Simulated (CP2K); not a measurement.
# CuCl (P6_3mc) in CP2K: a series of runs, part 2 of 2

CP2K 2026.2.

## 3. Single point, LDA+U

Contents of cucl_scf.inp:

```
&GLOBAL
  PROJECT cucl_scf
  RUN_TYPE ENERGY_FORCE
  PRINT_LEVEL LOW
&END GLOBAL
&FORCE_EVAL
  METHOD QS
  STRESS_TENSOR ANALYTICAL
  &DFT
    BASIS_SET_FILE_NAME BASIS_MOLOPT
    POTENTIAL_FILE_NAME GTH_POTENTIALS
    PLUS_U_METHOD MULLIKEN
    &MGRID
      CUTOFF 450
      REL_CUTOFF 60
      NGRIDS 4
    &END MGRID
    &QS
      METHOD GPW
      EPS_DEFAULT 1.0E-10
    &END QS
    &KPOINTS
      SCHEME MONKHORST-PACK 6 6 3
      GAMMA_CENTERED T
      SYMMETRY T
      SYMMETRY_BACKEND SPGLIB
    &END KPOINTS
    &SCF
      SCF_GUESS ATOMIC
      EPS_SCF 1.0E-6
      MAX_SCF 100
      ADDED_MOS 20
      CHOLESKY OFF
      EPS_EIGVAL 1.0E-7
      &DIAGONALIZATION ON
        ALGORITHM STANDARD
      &END DIAGONALIZATION
      &MIXING ON
        METHOD BROYDEN_MIXING
        ALPHA 0.4
        BETA 1.5
        NBUFFER 8
      &END MIXING
      &SMEAR ON
        METHOD FERMI_DIRAC
        ELECTRONIC_TEMPERATURE [K] 580.226
      &END SMEAR
    &END SCF
    &XC
      &XC_FUNCTIONAL
        &LDA_X
        &END LDA_X
        &LDA_C_PW
        &END LDA_C_PW
      &END XC_FUNCTIONAL
    &END XC
    &PRINT
      &KPOINTS ON
      &END KPOINTS
      &MULLIKEN ON
      &END MULLIKEN
      &MO ON
        ENERGIES T
        OCCUPATION_NUMBERS T
        &EACH
          QS_SCF 0
        &END EACH
        ADD_LAST NUMERIC
      &END MO
    &END PRINT
  &END DFT
  &SUBSYS
    &CELL
      ABC 3.9100000000 3.9100000000 6.4200000000
      ALPHA_BETA_GAMMA 90.0000000000 90.0000000000 120.0000000000
      PERIODIC XYZ
    &END CELL
    &COORD
      SCALED
      Cu  0.6666666667 0.3333333333 0.5000000000
      Cu  0.3333333333 0.6666666667 0.0000000000
      Cl  0.6666666667 0.3333333333 0.8850000000
      Cl  0.3333333333 0.6666666667 0.3850000000
    &END COORD
    &KIND Cu
      BASIS_SET DZVP-MOLOPT-SR-GTH-q11
      POTENTIAL GTH-PADE-q11
      &DFT_PLUS_U
        L 2
        U_MINUS_J [eV] 6.0
      &END DFT_PLUS_U
    &END KIND
    &KIND Cl
      BASIS_SET DZVP-MOLOPT-SR-GTH-q7
      POTENTIAL GTH-PADE-q7
    &END KIND
    &PRINT
      &ATOMIC_COORDINATES ON
      &END ATOMIC_COORDINATES
      &CELL ON
      &END CELL
    &END PRINT
  &END SUBSYS
  &PRINT
    &FORCES ON
    &END FORCES
    &STRESS_TENSOR ON
    &END STRESS_TENSOR
  &END PRINT
&END FORCE_EVAL
```

Potentials or basis: GTH_POTENTIALS Cu GTH-PADE-q11, Cl GTH-PADE-q7; DZVP-MOLOPT-SR-GTH basis.

Command:

```sh
$ OMP_NUM_THREADS=1 cp2k.psmp -i cucl_scf.inp -o cucl_scf.out
```

cucl_scf.out:

```text

 CP2K| version string:                                       CP2K version 2026.2
 CP2K| Input file name                                              cucl_scf.inp

 GLOBAL| Force Environment number                                              1
 GLOBAL| Basis set file name                                        BASIS_MOLOPT
 GLOBAL| Potential file name                                      GTH_POTENTIALS
 GLOBAL| MM Potential file name                                     MM_POTENTIAL
 GLOBAL| Coordinate file name                                      __STD_INPUT__
 GLOBAL| Method name                                                        CP2K
 GLOBAL| Project name                                                   cucl_scf
 GLOBAL| Run type                                                   ENERGY_FORCE
 GLOBAL| FFT library                                                       FFTW3
[... 6 lines left out ...]
 GLOBAL| Total number of message passing processes                             1
 GLOBAL| Number of threads for this process                                    1
 GLOBAL| CPU model name                          AMD EPYC 7R43 64-Core Processor

 CELL| Volume [angstrom^3]:                                            85.000049
 CELL| Vector a [angstrom]:       3.910     0.000     0.000   |a| =     3.910000
 CELL| Vector b [angstrom]:      -1.955     3.386     0.000   |b| =     3.910000
 CELL| Vector c [angstrom]:       0.000     0.000     6.420   |c| =     6.420000
 CELL| Angle (b,c), alpha [degree]:                                    90.000000
 CELL| Angle (a,c), beta  [degree]:                                    90.000000
 CELL| Angle (a,b), gamma [degree]:                                   120.000000
 CELL| Numerically orthorhombic:                                              NO
 CELL| Periodicity                                                           XYZ

 CELL_REF| Volume [angstrom^3]:                                        85.000049
 CELL_REF| Vector a [angstrom     3.910     0.000     0.000   |a| =     3.910000
 CELL_REF| Vector b [angstrom    -1.955     3.386     0.000   |b| =     3.910000
 CELL_REF| Vector c [angstrom     0.000     0.000     6.420   |c| =     6.420000
 CELL_REF| Angle (b,c), alpha [degree]:                                90.000000
 CELL_REF| Angle (a,c), beta  [degree]:                                90.000000
 CELL_REF| Angle (a,b), gamma [degree]:                               120.000000
 CELL_REF| Numerically orthorhombic:                                          NO
 CELL_REF| Periodicity                                                       XYZ
[... 10 lines left out ...]

  Total number of            - Atomic kinds:                                   2
[... 132 lines left out ...]
  Core Hamiltonian energy:                                     58.85230860654298
  Hartree energy:                                              32.16407336037766
  Exchange-correlation energy:                                -20.89973097466273
  Electronic entropic energy:                                  -0.00000000000003
  Fermi energy:                                                 0.05284886067904

  DFT+U energy:                                                -0.14947305498757

  Total energy:                                              -126.26590408778659
  Total energy (extrapolated to T->0):                       -126.26590408778658

 MO| EIGENVALUES AND OCCUPATION NUMBERS FOR K POINT 1
 MO|
 MO|  Index      Eigenvalue [a.u.]        Eigenvalue [eV]             Occupation
 MO|      1              -0.498042             -13.552425               2.000000
 MO|      2              -0.498042             -13.552410               2.000000
 MO|      3              -0.127854              -3.479086               2.000000
 MO|      4              -0.127850              -3.478967               2.000000
 MO|      5              -0.122066              -3.321574               2.000000
 MO|      6              -0.120193              -3.270609               2.000000
[... 609 lines left out ...]
 MO|     37               0.804383              21.888363               0.000000
 MO|     38               1.015946              27.645290               0.000000
 MO| Sum:                                                              36.000000
 MO| E(Fermi):            0.052849 a.u.          1.438091 eV
 MO| Band gap:            0.231431 a.u.          6.297555 eV

 !-----------------------------------------------------------------------------!
                     Mulliken Population Analysis

 #  Atom  Element  Kind  Atomic population                           Net charge
       1     Cu       1         10.895405                              0.104595
       2     Cu       1         10.895405                              0.104595
       3     Cl       2          7.104595                             -0.104595
       4     Cl       2          7.104595                             -0.104595
 # Total charge                             36.000000                  0.000000

 !-----------------------------------------------------------------------------!

 ENERGY| Total FORCE_EVAL ( QS ) energy [hartree]           -126.265900640086599

 FORCES| Atomic forces [hartree/bohr]
 FORCES|   Atom     x               y               z               |f|
 FORCES|      1  4.34900648E-05 -7.80509776E-05  9.06620464E-04   9.11012627E-04
 FORCES|      2 -4.34363200E-05  7.80806930E-05  9.09701994E-04   9.14079332E-04
 FORCES|      3  3.49028018E-05 -6.25367316E-05 -9.08299058E-04   9.11118120E-04
 FORCES|      4 -3.49576497E-05  6.25088954E-05 -9.07979357E-04   9.10799601E-04
 FORCES| Sum    -1.10317106E-09  1.87919959E-09  4.40414266E-08
 FORCES| Total atomic force                                       4.40953017E-08

 STRESS| Analytical stress tensor [bar]
 STRESS|                        x                   y                   z
 STRESS|      x       -1.36397798045E+05  -1.95599801305E+02  -1.88596017636E-01
 STRESS|      y       -1.95599801305E+02  -1.37087729969E+05  -1.12505414384E-01
 STRESS|      z       -1.88596017636E-01  -1.12505414384E-01  -1.40466839778E+05
 STRESS| 1/3 Trace                                            -1.37984122597E+05
 STRESS| Determinant                                          -2.62650884380E+15

 STRESS| Eigenvectors and eigenvalues of the analytical stress tensor [bar]
 STRESS|                        1                   2                   3
 STRESS| Eigenvalues  -1.40466839791E+05  -1.37139325215E+05  -1.36346202786E+05
 STRESS|      x           0.000048083264      0.255055535284      0.966926404443
 STRESS|      y           0.000036077694      0.966926404489     -0.255055537091
 STRESS|      z           0.999999998193     -0.000047148378     -0.000037291162
```

Results:

```yaml
Free_energy: -3435.8699 eV
Largest_force: 0.047 eV/Å
Band_gap_on_the_k_mesh: 2.67 eV, direct
Mulliken_charges: Cu +0.10; Cl -0.10 e
```

Forces on the atoms (eV/Å):
```
Cu   0.002 -0.004  0.047
Cu  -0.002  0.004  0.047
Cl   0.002 -0.003 -0.047
Cl  -0.002  0.003 -0.047
```

Caveat: Mulliken charges move with the basis; the U term came out negative, which shows unphysical Mulliken occupations; this program's U acts on Mulliken populations of all basis functions of the shell, so it isn't the U of plane-wave codes; energies scatter by some meV and the pressure isn't listed; the basis of atomic orbitals isn't converged, which shifts pressures, moduli and gaps.

## 4. Single point, LDA+U

Edit cucl_scf.inp of step 3 so:

```diff
@@ -89,3 +89,3 @@
         L 2
-        U_MINUS_J [eV] 6.0
+        U_MINUS_J [eV] 8.0
       &END DFT_PLUS_U
```

Potentials or basis: GTH_POTENTIALS Cu GTH-PADE-q11, Cl GTH-PADE-q7; DZVP-MOLOPT-SR-GTH basis.

Command:

```sh
$ OMP_NUM_THREADS=1 cp2k.psmp -i cucl_scf.inp -o cucl_scf.out
```

cucl_scf.out:

```text

 CP2K| version string:                                       CP2K version 2026.2
 CP2K| Input file name                                              cucl_scf.inp

 GLOBAL| Force Environment number                                              1
 GLOBAL| Basis set file name                                        BASIS_MOLOPT
 GLOBAL| Potential file name                                      GTH_POTENTIALS
 GLOBAL| MM Potential file name                                     MM_POTENTIAL
 GLOBAL| Coordinate file name                                      __STD_INPUT__
 GLOBAL| Method name                                                        CP2K
 GLOBAL| Project name                                                   cucl_scf
 GLOBAL| Run type                                                   ENERGY_FORCE
 GLOBAL| FFT library                                                       FFTW3
 GLOBAL| Diagonalization library                                       ScaLAPACK
 GLOBAL| Cholesky decomposition library                                ScaLAPACK
 GLOBAL| DGEMM library                                                      BLAS
[... 821 lines left out ...]

 ENERGY| Total FORCE_EVAL ( QS ) energy [hartree]           -126.320578461095494

 FORCES| Atomic forces [hartree/bohr]
 FORCES|   Atom     x               y               z               |f|
 FORCES|      1  7.85507010E-05 -1.42122189E-04 -4.84078874E-04   5.10589155E-04
 FORCES|      2 -7.84466239E-05  1.42179984E-04 -4.80626605E-04   5.07317410E-04
 FORCES|      3  6.05924219E-05 -1.09830058E-04  4.82109433E-04   4.98160203E-04
 FORCES|      4 -6.06983078E-05  1.09775356E-04  4.82644795E-04   4.98679167E-04
 FORCES| Sum    -1.80886251E-09  3.09291807E-09  4.87487285E-08
 FORCES| Total atomic force                                       4.88802277E-08

 STRESS| Analytical stress tensor [bar]
 STRESS|                        x                   y                   z
 STRESS|      x       -1.90667615579E+05  -3.79119232757E+02  -3.74979445941E-01
 STRESS|      y       -3.79119232757E+02  -1.92019852447E+05  -2.22431668457E-01
 STRESS|      z       -3.74979445941E-01  -2.22431668457E-01  -1.89841864312E+05
 STRESS| 1/3 Trace                                            -1.90843110779E+05
 STRESS| Determinant                                          -6.95045686297E+15

 STRESS| Eigenvectors and eigenvalues of the analytical stress tensor [bar]
 STRESS|                        1                   2                   3
 STRESS| Eigenvalues  -1.92118890510E+05  -1.90568577687E+05  -1.89841864141E+05
 STRESS|      x           0.252750099570      0.967531493690     -0.000442589278
 STRESS|      y           0.967531585342     -0.252750134988     -0.000025086241
 STRESS|      z           0.000136136228      0.000421878556      0.999999901743
```

Hardware: 1 thread of AMD EPYC 7R43 (Zen 3), shared host.

What came out:

- Free energy: -3437.3577 eV
- Largest force: 0.026 eV/Å
- Band gap on the k mesh: 3.16 eV, direct
- Mulliken charges: Cu +0.09; Cl -0.09 e

Forces on the atoms (eV/Å):
```
Cu   0.004 -0.007 -0.025
Cu  -0.004  0.007 -0.025
Cl   0.003 -0.006  0.025
Cl  -0.003  0.006  0.025
```

Levels at points of the mesh, in eV from the valence-band top:
| k point | band 16 | band 17 | band 18 | band 19 | band 20 | band 21 |
| --- | --- | --- | --- | --- | --- | --- |
| (0.00, 0.00, 0.00) | -0.03 | -0.01 | 0.00 | 3.16 | 5.47 | 9.43 |
| (0.00, 0.50, 0.00) | -1.36 | -0.81 | -0.55 | 6.17 | 7.23 | 7.84 |

Caveat: Mulliken charges move with the basis; the U term came out negative, which shows unphysical Mulliken occupations; this program's U acts on Mulliken populations of all basis functions of the shell, so it isn't the U of plane-wave codes; energies scatter by some meV and the pressure isn't listed; the basis of atomic orbitals isn't converged, which shifts pressures, moduli and gaps.

## 5. The runs side by side

| U | gap on the mesh (eV) | largest force (eV/Å) |
| --- | --- | --- |
| Cu d U = 4.0 eV | 1.95 | 0.08 |
| Cu d U = 6.0 eV | 2.67 | 0.05 |
| Cu d U = 8.0 eV | 3.16 | 0.03 |

Alike in all rows: task single point; level LDA+U; potentials or basis GTH_POTENTIALS Cu GTH-PADE-q11, Cl GTH-PADE-q7; DZVP-MOLOPT-SR-GTH basis; no spin polarisation; cell as given; k mesh 6 × 6 × 3; smearing fermi-dirac 0.05 eV.

Caveats: the U term came out negative, which shows unphysical Mulliken occupations; this program's U acts on Mulliken populations of all basis functions of the shell, so it isn't the U of plane-wave codes; energies scatter by some meV and the pressure isn't listed; the basis of atomic orbitals isn't converged, which shifts pressures, moduli and gaps.

Absolute energies hang on the potentials; compare differences alone.
